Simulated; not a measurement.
## Varying the input for KI

The reference input for the program (plane-wave DFT with PAW):

```yaml
crystal:
  lattice:
    - [0.0, 3.5424356157, 3.5424356157]
    - [3.5424356157, 0.0, 3.5424356157]
    - [3.5424356157, 3.5424356157, 0.0]
  atoms:
    - { symbol: K, position: [0.0, 0.0, 0.0] }
    - { symbol: I, position: [0.5, 0.5, 0.5] }
basis:
  ecutwfc: 420
kpoints:
  mp_grid: { grid: [4, 4, 4] }
hamiltonian:
  xc: pbe
scf:
  occupations: { method: gaussian, width: 0.1 }
output:
  forces: true
  stress: true
  eigenvalues: true
```

Command:

```bash
dft run input.yaml --threads 1 --pin off --max-ram 1331MiB --backend cpu --events-out ev --progress --plain --runs-dir out
```

The run converges in 6 SCF iterations on 8 irreducible k-points: pressure 0.49 GPa, gap on the sampled k-points 3.95 eV.

Settings here are deliberately varied, not converged. Each trial's input is given as a difference from the reference's; energies are extrapolated to zero smearing where there is one, and pressure is positive in compression. Charged cells sit in a uniform background, and their pressures hang on that convention.

Trial 1:

```diff
 kpoints:
-  mp_grid: { grid: [4, 4, 4] }
+  mp_grid: { grid: [3, 5, 2], shift: [0.5, 0.5, 0] }
```

What happens?

The run converges in 7 SCF iterations on 16 irreducible k-points: energy 9.89 meV per atom above the reference, pressure 0.56 GPa, gap on the sampled k-points 4.62 eV. It warns that the mesh lowers the symmetry.

Trial 2:

```diff
+total_charge: -2
 basis:
-  ecutwfc: 420
+  ecutwfc: 550
+  ecutrho_ratio: 3
 kpoints:
-  mp_grid: { grid: [4, 4, 4] }
+  mp_grid: { grid: [1, 1, 3] }
 hamiltonian:
-  xc: pbe
+  xc: rpbe
 scf:
-  occupations: { method: gaussian, width: 0.1 }
+  occupations: { method: gaussian }
+  mixing: { preconditioner: ldos, q_tf: 0.71 }
+  initial_density: { chi_scale: 0, normalization: atom }
+  max_iter: 62
 output:
-  stress: true
+  stress: false
+  dos: { method: smearing }
+accuracy: high
```

How does this run end?

The program refuses the input:

```text
Error: inconsistent input (scf.mixing.q_tf, scf.mixing.preconditioner): is only consumed by preconditioner: auto | kerker | kerker_dos | resta | local_kerker
```

Next try, with these keys changed back:

```diff
 scf:
-  mixing: { preconditioner: ldos, q_tf: 0.71 }
-  initial_density: { chi_scale: 0, normalization: atom }
```

The run converges in 7 SCF iterations on 2 irreducible k-points: gap on the sampled k-points 1.35 eV. It warns that the density cutoff lies under the recommended one; that the mesh lowers the symmetry.

Trial 3:

```diff
 basis:
+  ecutrho_ratio: 100
 scf:
-  occupations: { method: gaussian, width: 0.1 }
+  occupations: { method: fixed }
+  max_iter: 84
 output:
-  forces: true
-  stress: true
+  forces: false
+  stress: false
+magnetization:
+  magnetic_field: [0, 0, 5]
```

What happens?

The program refuses the input:

```text
Error: inconsistent input (magnetization.spin_polarized): false but per-atom `spin:`, `per_species`, `initial_magnetization`, `magnetic_field`, or `spin_locking` is set
```

Trial 4:

```diff
+total_charge: -0.5
 basis:
-  ecutwfc: 420
+  ecutwfc: "17 Ha"
 kpoints:
-  mp_grid: { grid: [4, 4, 4] }
+  mp_grid: { grid: [2, 4, 1], shift: [0, 0, 0.5] }
 scf:
-  occupations: { method: gaussian, width: 0.1 }
+  occupations: { method: fixed }
+  convergence: { dr2_threshold: 0 }
+  max_iter: 86
```

How does this run end?

The program refuses the input:

```text
Error: invalid value for `scf.convergence.dr2_threshold`: must be finite and > 0; got 0 eV
```

Next try, with these keys changed back:

```diff
 scf:
-  convergence: { dr2_threshold: 0 }
```

The program refuses the input:

```text
Error: inconsistent input (total_charge, scf.occupations.method): -0.5 gives a fractional electron count (26.500) which fixed/explicit occupations and the σ = 0 step fill (a smearing width below the step floor) cannot realise — use a smearing method with a finite width, such as fermi_dirac, or give a charge that leaves a whole count
```

Next try, with these keys changed back:

```diff
 scf:
-  occupations: { method: fixed }
+  occupations: { method: gaussian, width: 0.1 }
```

The run converges in 7 SCF iterations on 3 irreducible k-points: pressure -3.27 GPa (with the neutralising background of the charged cell), no gap. It warns that the mesh lowers the symmetry.

Trial 5 (one atom moved):

```diff
 crystal:
   atoms:
-    - { symbol: I, position: [0.5, 0.5, 0.5] }
+    - { symbol: I, position: [0.4717708349, 0.5282291651, 0.5282291651] }
```

How does this run end?

The run converges in 6 SCF iterations on 13 irreducible k-points: energy 10.9 meV per atom above the reference, pressure 0.64 GPa, largest force 0.231 eV/Å, gap on the sampled k-points 3.96 eV.

Trial 6:

```diff
 scf:
-  occupations: { method: gaussian, width: 0.1 }
+  occupations: { method: gaussian, width: 0.11 }
+  n_extra_bands: 0
+  max_iter: 79
+magnetization:
+  spin_polarized: true
+  initial_magnetization: 3.0
+  spin_locking: { lock_magnetization: hard }
```

What does the program give?

The program refuses the input:

```text
Error: inconsistent input (scf.n_extra_bands, scf.occupations.method, magnetization.spin_locking.lock_magnetization): n_bands = 15 leaves no empty band above the 15 bands that the fuller spin channel occupies (lock_magnetization: hard holds 14.5 of the deck's 26 electrons in it) …
```

Next try, with these keys changed back:

```diff
 scf:
-  n_extra_bands: 0
```

The run converges in 10 SCF iterations on 8 irreducible k-points: energy 4.43 eV per atom above the reference, pressure 3.62 GPa, cell moment 3.00 μB. It warns that the SCF threshold is loose for the stress.

Trial 7:

```diff
 crystal:
+  symmetry: { detect: true }
 kpoints:
-  mp_grid: { grid: [4, 4, 4] }
+  mp_grid: { grid: [5, 1, 2] }
 scf:
+  eigensolver: { mixed_precision: false }
+  max_iter: 98
```

What does the program give?

The run converges in 6 SCF iterations on 6 irreducible k-points: energy 230 meV per atom above the reference, pressure 1.84 GPa, gap on the sampled k-points 3.87 eV. It warns that the mesh lowers the symmetry.

Trial 8:

```diff
 basis:
-  ecutwfc: 420
+  ecutwfc: 190
 kpoints:
-  mp_grid: { grid: [4, 4, 4] }
+  mp_grid: { kspacing: 0.7 }
 hamiltonian:
-  xc: pbe
+  xc: r2scan
 scf:
-  occupations: { method: gaussian, width: 0.1 }
+  occupations: { method: fermi_dirac, width: "1000 K" }
+  mixing: { preconditioner: resta }
+  initial_density: { chi_scale: 0, normalization: atom }
+  max_iter: 58
+magnetization:
+  spin_polarized: true
+  initial_magnetization: 0.0
```

What happens?

The run converges in 7 SCF iterations on 4 irreducible k-points: pressure 1.12 GPa (unreliable at so low a cutoff), gap on the sampled k-points 4.48 eV, cell moment 0.00 μB. It warns that the cutoff lies under the recommended one, 500 eV for these potentials; that no starting moments were given.